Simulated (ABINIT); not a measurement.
# TiCo3 (Pm-3m) in ABINIT: single point with PBE

Aim: the single point of TiCo3 with PBE.

Program: ABINIT 10.8.3 (patched build). These are calculated values, not measurements. Logs are shortened: lines on timing, memory, paths and dates and some standing lists are left out, and cuts for length are marked. The log counts tension as positive stress, the text compression.

## 1. Starting point

The structure is cubic, space group Pm-3m (No. 221). Conventional cell: a = 3.571 Å, b = 3.571 Å, c = 3.571 Å, α = 90.00°, β = 90.00°, γ = 90.00°. Co (site symmetry 4/mmm) has 8 Co at 2.53 Å and 4 Ti at 2.53 Å as nearest neighbours. Ti (site symmetry m-3m) is surrounded by 12 Co at 2.53 Å.

## 2. Single point, PBE, collinear spin, ferromagnetic start

run.abi

```
# Pseudopotentials
pp_dirpath "./"
pseudos "Co.GGA_PBE-JTH.xml, Ti.GGA_PBE-JTH.xml"

# Structure
acell 3.571 3.571 3.571 Angstrom
rprim
     1.0000000000     0.0000000000     0.0000000000
     0.0000000000     1.0000000000     0.0000000000
     0.0000000000     0.0000000000     1.0000000000
ntypat 2
znucl 27 22
natom 4
typat 1 1 1 2
xcart
     1.7855000000     1.7855000000     0.0000000000
     1.7855000000     0.0000000000     1.7855000000
     0.0000000000     1.7855000000     1.7855000000
     0.0000000000     0.0000000000     0.0000000000 Angstrom

# Plane-wave basis
ecut 26.0
pawecutdg 48.0
pawxcdev 0

# k points
kptopt 1
ngkpt 8 8 8
nshiftk 1
shiftk 0.0 0.0 0.0

# Exchange and correlation
ixc 11

# Bands and occupations
nband 40
occopt 3
tsmear 0.00183747

# Spin
nsppol 2
spinat
     0.0000000000     0.0000000000     5.0000000000
     0.0000000000     0.0000000000     5.0000000000
     0.0000000000     0.0000000000     5.0000000000
     0.0000000000     0.0000000000     2.5000000000

# SCF cycle
nstep 100
tolvrs 1.0e-9

# Output
iomode 3
prtwf 0
prtden 0
prteig 0
prtebands 0
enunit 2
```

Potentials or basis: JTH PAW PBE v2.0.

Command:

```sh
$ abinit run.abi > log 2>&1
```

run.abo:

```text
.Version 10.8.3 of ABINIT
 Symmetries : space group Pm -3 m (#221); Bravais cP (primitive cubic)
================================================================================
 Values of the parameters that define the memory need of the present run
     intxc =       0    ionmov =       0      iscf =      17    lmnmax =      18
     lnmax =       6     mgfft =      32  mpssoang =       3    mqgrid =    3001
     natom =       4  nloc_mem =       2    nspden =       2   nspinor =       1
    nsppol =       2      nsym =      48    n1xccc =       1    ntypat =       2
    occopt =       3   xclevel =       2
       mpw =        1964          nfft =       32768          nkpt =          35
 PAW method is used; the additional fine FFT grid is defined by:
   mgfftf=        45    nfftf =     91125
================================================================================
================================================================================

--------------------------------------------------------------------------------
------------- Echo of variables that govern the present computation ------------
--------------------------------------------------------------------------------
 -outvars: echo values of preprocessed input variables --------
            acell      6.7482119956E+00  6.7482119956E+00  6.7482119956E+00 Bohr
              amu      5.89332000E+01  4.78800000E+01
             ecut      2.60000000E+01 Hartree
           enunit           2
              ixc          11
         kptrlatt        8    0    0      0    8    0      0    0    8
          kptrlen      5.39856960E+01
            natom           4
            nband          40
            ngfft          32      32      32
          ngfftdg          45      45      45
             nkpt          35
           nspden           2
           nsppol           2
            nstep         100
             nsym          48
           ntypat           2
           occopt           3
        pawecutdg      4.80000000E+01 Hartree
         pawxcdev           0
           prtden           0
        prtebands           0
           prteig           0
            prtwf           0
          spgroup         221
           spinat      0.0000000000E+00  0.0000000000E+00  5.0000000000E+00
                       0.0000000000E+00  0.0000000000E+00  5.0000000000E+00
                       0.0000000000E+00  0.0000000000E+00  5.0000000000E+00
                       0.0000000000E+00  0.0000000000E+00  2.5000000000E+00
           tolvrs      1.00000000E-09
           tsmear      1.83747000E-03 Hartree
            typat      1  1  1  2
           useylm           1
           xangst      1.7855000000E+00  1.7855000000E+00  0.0000000000E+00
                       1.7855000000E+00  0.0000000000E+00  1.7855000000E+00
                       0.0000000000E+00  1.7855000000E+00  1.7855000000E+00
                       0.0000000000E+00  0.0000000000E+00  0.0000000000E+00
            xcart      3.3741059978E+00  3.3741059978E+00  0.0000000000E+00
[... 222 lines left out ...]
 prteigrs : prtvol=0 or 1, do not print more k-points.

 Fermi (or HOMO) energy (eV) =  13.04586   Average Vxc (eV)= -12.67932
 Eigenvalues (   eV  ) for nkpt=  35  k points, SPIN UP:
 kpt#   1, nband= 40, wtk=  0.00195, kpt=  0.0000  0.0000  0.0000 (reduced coord)
 -82.37927  -82.33444  -82.33444  -45.75605  -45.75605  -45.75605  -45.56432  -45.56432
 -45.56432  -45.54083  -45.54083  -45.54083  -43.24746  -19.52203  -19.52203  -19.52203
   4.85382    8.36222    8.36222    8.61907    9.17209    9.17209    9.17209   11.32599
  11.32599   11.32599   12.20695   12.20695   12.73436   13.07248   13.07248   13.07248
  15.30412   15.30412   16.21717   16.21717   16.21717   16.47681   16.47681   16.47681
 prteigrs : prtvol=0 or 1, do not print more k-points.

 Eigenvalues (   eV  ) for nkpt=  35  k points, SPIN DOWN:
 kpt#   1, nband= 40, wtk=  0.00195, kpt=  0.0000  0.0000  0.0000 (reduced coord)
 -81.11979  -81.07305  -81.07305  -44.49634  -44.49634  -44.49634  -44.39513  -44.39513
 -44.39513  -44.29006  -44.29006  -44.29006  -43.58495  -19.86314  -19.86314  -19.86314
   4.80743    8.81603    8.81603    9.40976    9.75614    9.75614    9.75614   12.07763
  12.07763   12.07763   13.46372   13.46372   14.08721   14.22951   14.22951   14.22951
  15.72524   15.72524   16.17226   16.17226   16.17226   16.44502   16.44502   16.44502
 prteigrs : prtvol=0 or 1, do not print more k-points.

--- !EnergyTerms
iteration_state     : {dtset: 1, }
comment             : Components of total free energy in Hartree
kinetic             :  4.33408054879834E+01
hartree             :  1.18493390656516E+02
xc                  : -1.28010159250985E+01
Ewald energy        : -3.40209113543389E+02
psp_core            :  1.45263924229842E+01
local_psp           : -3.97609901073175E+02
PAW spherical_terms :  7.63488774371389E+01
internal            : -4.97910564537040E+02
'-kT*entropy'       : -1.48136006780769E-03
total_energy        : -4.97912045897108E+02
total_energy_eV     : -1.35488769974328E+04
...

--- !EnergyTermsDC
iteration_state     : {dtset: 1, }
comment             : '"Double-counting" decomposition of free energy'
band_energy         : -4.29943663892369E+01
Ewald energy        : -3.40209113543389E+02
psp_core            :  1.45263924229842E+01
xc_dc               : -1.15217024142746E+02
PAW spherical_terms : -1.40164484717036E+01
internal            : -4.97910560124092E+02
'-kT*entropy'       : -1.48136006780769E-03
total_energy_dc     : -4.97912041484160E+02
total_energy_dc_eV  : -1.35488768773504E+04
...

--- !EnergyTermsWithPAWCore
iteration_state     : {dtset: 1, }
comment             : 'Components of total free energy, including PAW core contributions'
Total energy        : -5.03419596203288E+03
Total energy DC     : -5.03419595761993E+03
Total energy (eV)   : -1.36987450760835E+05
Total energy DC (eV): -1.36987450640752E+05
...

 Cartesian components of stress tensor (hartree/bohr^3)
  sigma(1 1)= -2.00373570E-04  sigma(3 2)=  0.00000000E+00
  sigma(2 2)= -2.00373570E-04  sigma(3 1)=  0.00000000E+00
  sigma(3 3)= -2.00373570E-04  sigma(2 1)=  0.00000000E+00

-Cartesian components of stress tensor (GPa)         [Pressure=  5.8952E+00 GPa]
- sigma(1 1)= -5.89519397E+00  sigma(3 2)=  0.00000000E+00
- sigma(2 2)= -5.89519397E+00  sigma(3 1)=  0.00000000E+00
- sigma(3 3)= -5.89519397E+00  sigma(2 1)=  0.00000000E+00

== END DATASET(S) ==============================================================
================================================================================

 -outvars: echo values of variables after computation  --------
            acell      6.7482119956E+00  6.7482119956E+00  6.7482119956E+00 Bohr
           etotal     -4.9791204148E+02
            fcart     -0.0000000000E+00 -0.0000000000E+00 -0.0000000000E+00
                      -0.0000000000E+00 -0.0000000000E+00 -0.0000000000E+00
                      -0.0000000000E+00 -0.0000000000E+00 -0.0000000000E+00
                      -0.0000000000E+00 -0.0000000000E+00 -0.0000000000E+00
           strten     -2.0037357020E-04 -2.0037357020E-04 -2.0037357020E-04
                       0.0000000000E+00  0.0000000000E+00  0.0000000000E+00
           xangst      1.7855000000E+00  1.7855000000E+00  0.0000000000E+00
                       1.7855000000E+00  0.0000000000E+00  1.7855000000E+00
                       0.0000000000E+00  1.7855000000E+00  1.7855000000E+00
                       0.0000000000E+00  0.0000000000E+00  0.0000000000E+00
             xred      5.0000000000E-01  5.0000000000E-01  0.0000000000E+00
                       5.0000000000E-01  0.0000000000E+00  5.0000000000E-01
                       0.0000000000E+00  5.0000000000E-01  5.0000000000E-01
                       0.0000000000E+00  0.0000000000E+00  0.0000000000E+00
 Calculation completed.
```

It took 7.5 min on 1 thread of Arm Neoverse V1, shared host; peak memory 0.25 GiB.

What came out:

```yaml
Free_energy: -13548.8769 eV
Pressure: 5.9 GPa
Band_gap_on_the_k_mesh: none (metal or under the smearing width)
Net_moment: 2.55 μB per cell
Site_moments: Co +1.05; Ti -0.38 μB
Valence_electrons_inside_the_program's_atomic_spheres: Co 15.61; Ti 10.37
```

Levels at points of the mesh, in eV from the Fermi level:
Spin up:
| k point | band 29 | band 30 | band 31 | band 32 | band 33 | band 34 | band 35 | band 36 | band 37 | band 38 |
| --- | --- | --- | --- | --- | --- | --- | --- | --- | --- | --- |
| (0.00, 0.00, 0.00) | -0.31 | 0.03 | 0.03 | 0.03 | 2.26 | 2.26 | 3.17 | 3.17 | 3.17 | 3.43 |
| (0.50, 0.00, 0.00) | -1.22 | -1.13 | -1.13 | -0.70 | 0.03 | 1.10 | 1.10 | 1.66 | 2.51 | 3.33 |
| (0.50, 0.50, 0.00) | -1.54 | -1.54 | -1.42 | -0.99 | -0.90 | 1.62 | 1.62 | 1.63 | 1.63 | 2.36 |
| (0.50, 0.50, 0.50) | -0.27 | -0.22 | -0.22 | -0.22 | 0.71 | 0.71 | 0.71 | 1.83 | 1.83 | 1.83 |
Spin down:
```tsv
k point	band 27	band 28	band 29	band 30	band 31	band 32	band 33	band 34
(0.00, 0.00, 0.00)	0.42	0.42	1.04	1.18	1.18	1.18	2.68	2.68
(0.50, 0.00, 0.00)	-0.64	-0.34	-0.24	-0.24	-0.01	0.61	1.15	1.15
(0.50, 0.50, 0.00)	-1.41	-1.30	-0.37	-0.34	-0.34	-0.12	0.10	1.65
(0.50, 0.50, 0.50)	-0.80	-0.80	-0.23	0.57	0.57	0.57	1.01	1.01
```

Caveat: the moment fell far below its start of 5 μB, so a state of higher moment may lie lower in energy.

## 3. For comparison

An earlier run on the cell as given: functional PBE; potentials or basis JTH PAW PBE v2.0; cutoff 707 eV; k mesh 8 × 8 × 8; occupations fermi-dirac, width 0.05 eV; collinear spin, ferromagnetic start; starting moments [2.0, 2.0, 2.0, 1.0] μB.

- Pressure: 2.7 GPa
- Band gap on the k mesh: none (metal or under the smearing width)
- Net moment: 1.44 μB per cell
- Site moments: Co +0.59; Ti -0.21 μB
- Valence electrons inside the program's atomic spheres: Co 15.61; Ti 10.37
